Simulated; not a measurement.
Runs of the program on InTe. It takes space group Fm-3m (No. 225, cubic). The conventional cell has a = 6.160 Å, b = 6.160 Å, c = 6.160 Å, α = 90.00°, β = 90.00°, γ = 90.00°. Te (site symmetry m-3m) is surrounded by 6 In at 3.08 Å. In (site symmetry m-3m) has 6 Te at 3.08 Å as nearest neighbours.

```csv
share of exact exchange,gap on the mesh (eV),pressure (GPa)
0.15,none,1.5
0.4,none,-0.1
0.5,none,(b)
0.25,none,0.8
0.3,none,0.5
0.1,none,(a)
0.05,none,2.2
0.2,none,1.2
```

Alike in all rows: task single point; level HSE06 form with a typed share of exact exchange; potentials or basis built-in PAW; no spin polarisation; cell as given; k mesh 4 × 4 × 4; cutoff (eV) 420; smearing fermi-dirac 0.05 eV; the mesh is coarse, so values aren't converged.

Estimate the missing entries.

(a) 1.8; (b) -0.7.

Caveats: all runs use coarse meshes; the PAW data sets come from PBE, with cores solved anew for the run's functional, which leaves a small shift of forces and pressure; the thresholds are loose for stress.

A k mesh can miss the band edges, and the runs leave out spin-orbit coupling on In, Te.

A gap of «none» marks a metal or a gap under the smearing width.

Time and hardware: 8 timed runs behind this (inputs of 2 atoms) took 9.5 to 11 s of wall time each (median 10 s), on 2 threads of Arm Neoverse V2. Launch command: `dft run input.yaml --threads 2 --pin off --max-ram 5632MiB --backend cpu --events-out ev --progress --plain --runs-dir out`. The hosts were shared, so the times are rough. The program was a development build.
